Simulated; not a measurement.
Write the native input for the program that does the following.

* Task: single point
* Functional: PBE
* Potentials or basis: built-in PAW
* Cutoff: 420 eV (not typed: the program's choice for these potentials)
* k mesh: 6 × 6 × 6
* Occupations: fermi-dirac, width 0.05 eV
* Spin: collinear spin, ferrimagnetic start
* Starting moments: [0.0, 0.0, 0.0, 0.0, 1.0, -0.5, 1.0] μB

The system is In2Ni3Se2.

```xyz
7
Lattice="2.7101 1.5647 4.7175 -2.7101 1.5647 4.7175 0.0000 -3.1293 4.7175" Properties=species:S:1:pos:R:3 pbc="T T T"
In    0.0000    0.0000    7.0762
In    0.0000    0.0000    0.0000
Se    0.0000    0.0000   10.1502
Se    0.0000    0.0000    4.0022
Ni    1.3550    0.7823    2.3587
Ni   -1.3550    0.7823    2.3587
Ni    0.0000   -1.5647    2.3587
```

The cell comes from a database or a generator and needn't be the stable form of this composition.

One way to write it, as run:

input.yaml

```yaml
crystal:
  lattice:
    - [2.7100825649, 1.5646668984, 4.7174557328]
    - [-2.7100825649, 1.5646668984, 4.7174557328]
    - [0.0, -3.1293337967, 4.7174557328]
  atoms:
    - { symbol: In, position: [0.5, 0.5, 0.5] }
    - { symbol: In, position: [0.0, 0.0, 0.0] }
    - { symbol: Se, position: [0.71720852, 0.71720852, 0.71720852] }
    - { symbol: Se, position: [0.28279148, 0.28279148, 0.28279148] }
    - { symbol: Ni, position: [0.5, 0.0, 0.0], spin: 1.0 }
    - { symbol: Ni, position: [0.0, 0.5, 0.0], spin: -0.5 }
    - { symbol: Ni, position: [0.0, 0.0, 0.5], spin: 1.0 }
hamiltonian:
  xc: pbe
  pseudopotentials: { kind: paw }
magnetization:
  spin_polarized: true
kpoints:
  mp_grid: { grid: [6, 6, 6] }
scf:
  occupations: { method: fermi_dirac, width: 0.05 }
output:
  forces: true
  stress: true
  eigenvalues: true
```

Potentials or basis: built-in PAW.

Launch:

```sh
$ dft run input.yaml --threads 4 --pin off --max-ram 11264MiB --backend cpu --events-out ev --progress --plain --runs-dir out
```

It gave:

* Pressure: 3.1 GPa
* Largest force: 0.402 eV/Å
* Band gap on the k mesh: none (metal or under the smearing width)
* Net moment: 0.00 μB per cell
* Absolute moment: 0.00 μB per cell

Caveat: the starting moments weren't kept.

It took 2.2 min on 4 threads of Intel(R) Xeon(R) Platinum 8175M CPU @ 2.50GHz (Skylake/Cascade Lake) (shared host), peak memory 1.5 GiB.
